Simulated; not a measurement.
# Ba3V2O8: Coordination and ¹³⁷Ba quadrupole coupling

Cell: a COD entry, its atoms then relaxed with PBE in this cell.

Space group R-3m:H (No. 166); a = 5.7907, c = 21.3210 Å, γ = 120.00°.

| site | Wyckoff | site symmetry | x | y | z |
| --- | --- | --- | --- | --- | --- |
| Ba1 | 3a | -3m | 0.0000 | 0.0000 | 0.0000 |
| Ba2 | 6c | 3m | 0.0000 | 0.0000 | 0.2053 |
| V | 6c | 3m | 0.0000 | 0.0000 | 0.4071 |
| O6 | 6c | 3m | 0.0000 | 0.0000 | 0.3270 |
| O8 | 18h | .m | 0.1619 | 0.8381 | 0.5657 |

One atom of each set is listed; the run and its k-mesh use a cell of 13 atoms with edges of 7.85, 7.85, 7.85 Å.

Level of theory: DFT, PBE, plane waves and PAW, scalar-relativistic, 420 eV cutoff, Γ-centred 4×4×4 k-points, Fermi–Dirac smearing 0.02 eV.

Q(¹³⁷Ba) = 236.0 mb.

Task: Order the Ba environments from the weakest to the strongest quadrupole coupling.
A. Ba2: 10 O at 2.60–2.95 Å
B. Ba1: 6 O at 2.76 Å

Result: A (59.2 MHz, η = 0.00), B (115 MHz, η = 0.00).

An axis of threefold or higher order runs through Ba2 and Ba1, so V_zz lies along it and η is zero. Like point charges on the first shell alone (each adding as 1/d³) would give the same order.

Without spin–orbit coupling (the program notes it for Ba) the gradients can shift by some per cent, and by up to a factor of two, as the program warns.

Time and hardware: a run of the calculation behind this (13 atoms in its input) needed 88 s on one thread of Intel Xeon Platinum 8488C (Sapphire Rapids). The command was `dft run input.yaml --threads 1 --pin off --max-ram 2560MiB --backend cpu --events-out ev --progress --plain --runs-dir out`. The host was shared with other jobs. The program was a development build.
